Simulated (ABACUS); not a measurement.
Set up this calculation in ABACUS 3.10.1, as the native input.

| Item | Value |
| --- | --- |
| Task | relaxation of cell and atoms |
| Functional | PBE |
| Dispersion | D3 |
| Potentials or basis | PseudoDojo NC SR 0.4.1 PBE standard |
| Cutoff | 1143 eV |
| Density cutoff | 4572 eV |
| Basis | plane waves |
| k mesh | 7 × 7 × 4 |
| Occupations | fermi-dirac, width 0.05 eV |
| Spin | no spin polarisation |
| Target pressure | 20 GPa |
| Radial cutoff of the potentials (pseudo_rcut) | 7 bohr |
| Max steps of the relaxation | 60 |
| Force threshold | 0.02 eV/Å |
| Optimiser | cg |
| Stress threshold | 0.2 kbar |
| SCF threshold on the density | 1e-08 |
| Max SCF steps | 100 |
| Eigensolver | dav |
| Mixing | broyden |
| Mixing share | 0.7 |
| Symmetry key | 1 |

TiMo:

```
Mo Ti
1.0
     1.59357   -2.36042    0.00000
     1.59357    2.36042    0.00000
     0.00000    0.00000    4.25072
Mo Ti
1 1
Direct
  0.00000 0.00000 0.00000
  0.50000 0.50000 0.50000
```

The cell comes from a database or a generator and needn't be the stable form of this composition.

One way to write it, as run:

INPUT

```
INPUT_PARAMETERS
suffix              TiMo
calculation         cell-relax
basis_type          pw
pseudo_dir          ./
symmetry            1
dft_functional      pbe
ecutwfc             84
pseudo_rcut         7
nspin               1
nbands              17
ks_solver           dav
smearing_method     fd
smearing_sigma      0.00367493
scf_thr             1e-08
scf_nmax            100
mixing_type         broyden
mixing_beta         0.7
cal_force           1
cal_stress          1
vdw_method          d3_0
relax_nmax          60
force_thr_ev        0.02
relax_method        cg
out_stru            1
stress_thr          0.2
press1              200
press2              200
press3              200
kpar                4
```

STRU

```
ATOMIC_SPECIES
Mo 95.9500 Mo.upf
Ti 47.8670 Ti.upf

LATTICE_CONSTANT
5.3819279683

LATTICE_VECTORS
0.5595419815 -0.8288020095 0.0000000000
0.5595419815 0.8288020095 0.0000000000
0.0000000000 0.0000000000 1.4925319552

ATOMIC_POSITIONS
Cartesian

Mo
0.0
1
0.0000000000 0.0000000000 0.0000000000 1 1 1

Ti
0.0
1
0.5595419815 0.0000000000 0.7462659776 1 1 1
```

KPT

```
K_POINTS
0
Gamma
7 7 4 0 0 0
```

Potentials or basis: PseudoDojo NC SR 0.4.1 PBE standard, plane waves.

Command:

```sh
$ OMP_NUM_THREADS=1 mpirun -np 4 abacus > log
```

It gave:

- Relaxed volume: 13.95 Å³/atom
- Relaxed cell: a = 2.691 Å, b = 2.691 Å, c = 4.191 Å, α = 90.00°, β = 90.00°, γ = 113.24°
- Space group after relaxing (to 0.05 Å): Cmmm (No. 65)
- Energy change on relaxing (the enthalpy is what falls): +49.7 meV/atom
- Ionic steps: 22
- Pressure after relaxing: 20.0 GPa
- Band gap on the k mesh: none (metal or under the smearing width)
- Dispersion energy per atom: -0.741 eV

Caveat: the k mesh is coarse (spacing up to 0.37 Å⁻¹), so the values aren't converged; there are fewer bands than atomic start orbitals, so a level may be missed at k points of high symmetry; pairwise dispersion overbinds metals, which lowers pressure and volume.

Run time: 82 s on 4 MPI ranks on Intel(R) Xeon(R) 6975P-C (Granite Rapids) (shared host), peak memory 0.36 GiB a rank.
